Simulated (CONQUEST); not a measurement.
SnS under changes of volume

One of the cells (24.389 Å³/atom); the others are scaled copies at fixed shape and fractional positions:

```
Sn S
1.0
     4.10122    0.00000    0.00000
     0.00000    4.10122    0.00000
     0.00000    0.00000    5.80000
Sn S
2 2
Cartesian
  0.0000 0.0000 2.9000
  2.0506 2.0506 0.0000
  0.0000 0.0000 0.0000
  2.0506 2.0506 2.9000
```

Measurements of this composition are mostly on another form, of space group No. 62.

| Property | Result |
| --- | --- |
| Program | CONQUEST 1.3 |
| Functional | PBE |
| Potentials or basis | PseudoDojo NC PBE, DZP, grid of 40 × 40 × 60 points |
| k mesh | 7 × 7 × 5 |
| Occupations | fermi-dirac, width 0.05 eV |
| Spin | no spin polarisation |

```csv
volume (Å³/atom),energy over the lowest point (meV/atom),pressure (GPa)
22.926,46.02,6.7
23.413,28.31,5.0
23.901,15.32,3.6
24.389,?,?
24.877,1.24,1.0
25.365,0.00,-0.1
25.852,1.51,-1.0
```

Task: What does the run at 24.389 Å³/atom give?

Result: Energy over the lowest point 6.23 meV/atom; pressure 2.3 GPa.

Worked out: A Birch-Murnaghan fit of order 3 (a polynomial in V^(-2/3)) to the other rows has its minimum at 25.34 Å³/atom with B0 = V·E''(V) = 55 GPa and B' = 3.7. It gives 6.39 meV/atom at 24.389 Å³/atom, against the run's 6.23, and -dE/dV = 2.3 GPa, against 2.3.

Energies are extrapolated to zero smearing.

Caveats: the basis of atomic orbitals isn't converged, which shifts pressures, moduli and gaps; the run breaks the cell's symmetry a little (some runs).

Timing: 7 timed runs behind this (PBE equation of state) needed 71 to 82 s of wall time each (median 79 s), on one thread of Intel Xeon Platinum 8175M (Skylake/Cascade Lake). Launch command: `Conquest`. The hosts were shared with other jobs, which can slow a run.
